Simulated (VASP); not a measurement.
A run of VASP 6.6.1 is set up as follows.

The input INCAR:

```
SYSTEM = GaAs
PREC = Accurate ; ENCUT = 600
EDIFF = 1E-6 ; ISMEAR = -1
SIGMA = 0.05 ; LREAL = .False.
LASPH = .True. ; NELM = 100
ALGO = Fast ; ISIF = 3
LWAVE = .False. ; LCHARG = .False.
GGA = RE ; IVDW = 13
IBRION = 2 ; NSW = 40
EDIFFG = -0.02
```

File KPOINTS:

```
Automatic mesh
0
Gamma
  8 8 4
  0 0 0
```

Contents of POSCAR:

```
GaAs
1.0
    3.9935904432      0.0000000000      0.0000000000
   -1.9967952216      3.4585507761      0.0000000000
    0.0000000000      0.0000000000      6.5861091900
As Ga
2 2
Direct
    0.6666666667      0.3333333333      0.8740159000
    0.3333333333      0.6666666667      0.3740159000
    0.6666666667      0.3333333333      0.4999841000
    0.3333333333      0.6666666667      0.9999841000
```

Potentials or basis: VASP PAW PBE potentials, release 64 (As, Ga_d).

Run with:

```sh
$ cat potpaw_PBE.64/As/POTCAR potpaw_PBE.64/Ga_d/POTCAR > POTCAR
$ mpirun -np 1 vasp_std > vasp.out
```

**Question.** Estimate the relaxed volume.

**Answer.** 22.45 Å³/atom.

**Question.** Predict the dispersion energy per atom.

**Answer.** -0.694 eV.

**Question.** Estimate the band gap on the k mesh.

**Answer.** 0.66 eV, direct.

**Question.** Predict the space group after relaxing (to 0.05 Å).

**Answer.** P6_3mc (No. 186).

Stress tensor (GPa, compression positive):
```
-0.07  0.00  0.00
 0.00 -0.07  0.00
 0.00  0.00  0.03
```

Caveat: the PAW data sets were made with another functional, which shifts forces and pressure a little. A k mesh can miss the band edges.

The revPBE+D4 cell relaxation behind this (4 atoms in its input) took 3.3 min on one MPI rank of Intel Xeon Platinum 8488C (Sapphire Rapids). The host was shared with other jobs, which can slow a run.
